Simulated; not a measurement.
Runs of the program on CaIrO3. Symmetry: Cmcm, No. 63, orthorhombic system. Conventional cell: a = 3.147 Å, b = 9.869 Å, c = 7.302 Å, α = 90.00°, β = 90.00°, γ = 90.00°. Ir (site symmetry 2/m) has 6 O at 1.97 to 2.05 Å as nearest neighbours. Ca (site symmetry m2m) is surrounded by 8 O at 2.33 to 2.51 Å. O (site symmetry m) has 2 Ir at 2.05 Å as nearest neighbours. Around O (site symmetry m2m) lie 2 Ir at 1.97 Å.

```tsv
task	level	cell	k mesh	cutoff (eV)	points for each segment of the path	gap on the mesh (eV)	pressure (GPa)	largest force (eV/Å)
relaxation of the atoms	PBE	atoms relaxed from: strained by -4 %	7 × 7 × 3	420	-	none	4.2	0.01
band structure	PBEsol	as given	7 × 7 × 3	420	10	none	-4.0	(b)
relaxation of the atoms	PBE	atoms relaxed	7 × 7 × 3	420	-	none	4.0	0.01
band structure	PBE	as given	7 × 7 × 3	420	10	none	(a)	0.11
projected density of states	PBEsol	as given	9 × 9 × 4	420	-	none	-4.0	0.31
band structure	LDA	as given	7 × 7 × 3	420	10	none	-10.0	(c)
projected density of states	r2SCAN	as given	9 × 9 × 4	500	-	none	-1.6	0.21
projected density of states	LDA	as given	9 × 9 × 4	420	-	none	-10.0	0.49
```

Alike in all rows: potentials or basis built-in PAW; no spin polarisation; smearing fermi-dirac 0.05 eV.

**Question.** Estimate the missing entries.

**Answer.** (a) 3.8; (b) 0.38; (c) 0.55.

Caveats: the PAW data sets come from PBE, with cores solved anew for the run's functional, which leaves a small shift of forces and pressure (some runs); spin-orbit coupling is left out, which moves the levels of the heavy elements (some runs); the thresholds are loose for stress (some runs).

A k mesh can miss the band edges, and the runs leave out spin-orbit coupling on Ir.

A gap of «none» marks a metal or a gap under the smearing width.

Timing: 8 timed runs behind this (inputs of 10 atoms) took 11 to 56 s of wall time each (median 16 s), on 4 threads of Arm Neoverse V1 or Arm Neoverse V2. Among them: PBE band structure, 11 s; LDA band structure, 11 s; PBEsol band structure, 12 s; PBE relaxation (2 runs), 12 to 19 s each. Launch command: `dft run input.yaml --threads 4 --pin off --max-ram 11264MiB --backend cpu --events-out ev --progress --plain --runs-dir out`. The times give a sense of scale, and aren't a controlled comparison. The hosts were shared, so the times are rough. The program was a development build.
